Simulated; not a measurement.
The cell is CaC₂ (I4/mmm) from a database of computed structures; cell and atoms were relaxed with r2SCAN. The symmetry is I4/mmm (No. 139, tetragonal); a = 3.867 Å, c = 6.393 Å in the conventional setting, 15.93 Å³ an atom. Ca has 10 C at 2.57–2.80 Å; C has 1 C at 1.25 Å and 5 Ca at 2.57–2.80 Å.

```yaml
crystal:
  lattice:
    - [-1.93325, 1.93325, 3.19643]
    - [1.93325, -1.93325, 3.19643]
    - [1.93325, 1.93325, -3.19643]
  atoms:
    - { symbol: Ca, position: [0.00000, 0.00000, 0.00000] }
    - { symbol: C, position: [0.59791, 0.59791, 0.00000] }
    - { symbol: C, position: [0.40209, 0.40209, 0.00000] }
```

5 runs of the program on this cell differ in the functional (and in the settings that go with it). Levels are in eV from each run's valence top; v1 is the last filled band, c1 the first empty one.

Run A, mean stress -4.1 GPa (compression positive):

| point | v5 | v3 | v1 | c1 | c2 | c3 |
| --- | --- | --- | --- | --- | --- | --- |
| Γ | -12.71 | -2.06 | -0.97 | 3.13 | 3.13 | 4.23 |
| X | -12.37 | -2.73 | -1.06 | 1.18 | 5.74 | 6.42 |
| P | -12.35 | -2.32 | -0.39 | 3.23 | 3.23 | 6.69 |
| N | -12.24 | -2.32 | -0.83 | 4.84 | 5.90 | 6.01 |

Run B, mean stress +3.2 GPa (compression positive):

| point | v5 | v3 | v1 | c1 | c2 | c3 |
| --- | --- | --- | --- | --- | --- | --- |
| Γ | -17.95 | -3.24 | 0.00 | 12.33 | 12.33 | 13.96 |
| X | -17.52 | -2.59 | -0.93 | 9.52 | 16.40 | 17.38 |
| P | -17.49 | -1.92 | -1.21 | 12.25 | 12.25 | 17.73 |
| N | -17.32 | -2.17 | -1.09 | 13.70 | 15.68 | 16.55 |

Run C, mean stress 0.0 GPa (compression positive):

| point | v5 | v3 | v1 | c1 | c2 | c3 |
| --- | --- | --- | --- | --- | --- | --- |
| Γ | -13.62 | -2.50 | -0.89 | 3.66 | 3.66 | 4.96 |
| X | -13.29 | -2.69 | -1.06 | 1.66 | 6.43 | 7.17 |
| P | -13.27 | -2.26 | -0.41 | 3.78 | 3.78 | 7.43 |
| N | -13.16 | -2.35 | -0.82 | 5.32 | 6.44 | 6.77 |

Run D, mean stress -0.2 GPa (compression positive):

| point | v5 | v3 | v1 | c1 | c2 | c3 |
| --- | --- | --- | --- | --- | --- | --- |
| Γ | -14.12 | -2.40 | -0.65 | 5.57 | 5.57 | 6.87 |
| X | -13.77 | -2.65 | -1.16 | 3.37 | 8.58 | 9.30 |
| P | -13.74 | -2.16 | -0.47 | 5.63 | 5.63 | 9.59 |
| N | -13.63 | -2.26 | -0.90 | 7.17 | 8.48 | 8.85 |

Run E, mean stress -0.1 GPa (compression positive):

| point | v5 | v3 | v1 | c1 | c2 | c3 |
| --- | --- | --- | --- | --- | --- | --- |
| Γ | -14.09 | -2.41 | -0.68 | 4.77 | 4.77 | 6.08 |
| X | -13.74 | -2.63 | -1.14 | 2.61 | 7.76 | 8.47 |
| P | -13.71 | -2.16 | -0.47 | 4.83 | 4.83 | 8.77 |
| N | -13.59 | -2.26 | -0.89 | 6.37 | 7.66 | 8.03 |

**Question.** Match the runs to LDA, r2SCAN, HSE06, DDH-PBE0, Hartree-Fock.

**Answer.** A is LDA, B is Hartree-Fock, C is r2SCAN, D is DDH-PBE0, E is HSE06. In order of the gap: LDA 1.18, r2SCAN 1.66, HSE06 2.61, DDH-PBE0 3.37, Hartree-Fock 9.52 eV.

Calculated for a static, non-magnetic cell.

The stress of a hybrid is loosely converged in these runs.

The meshes of the hybrids are coarse, so their gaps aren't converged to the digits shown.

Run times: 9 timed runs behind this (inputs of 3 atoms) needed 1.7 to 55 s of wall time each (median 9.5 s), on 2 threads of Arm Neoverse V2. Among them: LDA single point, 1.7 s; PBE band structure, 2.1 s; r2SCAN single point, 4.2 s; PBE relaxation, 4.3 s; r2SCAN relaxation, 9.5 s; HSE06 single point, 45 s. Launch command: `dft run input.yaml --threads 2 --pin off --max-ram 2211MiB --backend cpu --events-out ev --progress --plain --runs-dir out`. This isn't a like-for-like benchmark. The hosts were shared, so the times are rough. The program was a development build.
